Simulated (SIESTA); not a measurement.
Crystal: MgSe.

```
Se Mg
1.0
     0.00000    2.96893    2.96893
     2.96893    0.00000    2.96893
     2.96893    2.96893    0.00000
Se Mg
1 1
Direct
  0.75000 0.75000 0.75000
  0.00000 0.00000 0.00000
```

The cell comes from a database or a generator and needn't be the stable form of this composition.

- Program: SIESTA 5.4.2
- Task: single point
- Functional: PBE
- Potentials or basis: PseudoDojo 0.4 standard (PBE files)
- Basis: DZP (energy shift 0.002 Ry)
- Grid cutoff: 800 Ry
- Energy shift: 0.002 Ry
- k mesh: 8 × 8 × 8
- Occupations: fermi-dirac, width 0.05 eV
- Spin: no spin polarisation

On this cell: pressure 3.8 GPa; largest force zero by symmetry; band gap on the k mesh 2.59 eV, direct.

The same run follows on a disturbed copy (atoms moved at random, drawn with an rms of 0.05 Å):

```
Se Mg
1.0
     0.00000    2.96893    2.96893
     2.96893    0.00000    2.96893
     2.96893    2.96893    0.00000
Se Mg
1 1
Direct
  0.74436 0.75134 0.75082
  0.99579 0.00543 0.00750
```

Question: What does the disturbed cell give?

Answer: The energy moves by +3.0 meV/atom; pressure 3.8 GPa; largest force 0.252 eV/Å; band gap on the k mesh 2.52 eV, direct.

Forces in eV/Å, atoms in the order of the input:
```
Se   0.189  0.139  0.088
Mg  -0.194 -0.136 -0.087
```

Stress tensor (GPa, compression positive):
```
 3.77 -0.37 -0.57
-0.37  3.78 -0.79
-0.57 -0.79  3.79
```

Caveats: semicore shells carry a single zeta, which can move pressures by several GPa and volumes by a few percent; the basis of atomic orbitals isn't converged, which shifts pressures, moduli and gaps.

Time and hardware: two timed runs behind this (PBE single point; inputs of 2 atoms) took 17 s of wall time each, on one thread of Arm Neoverse V2. Launch command: `siesta < MgSe.fdf > MgSe.out 2>&1`. The hosts were shared, so the times are rough.
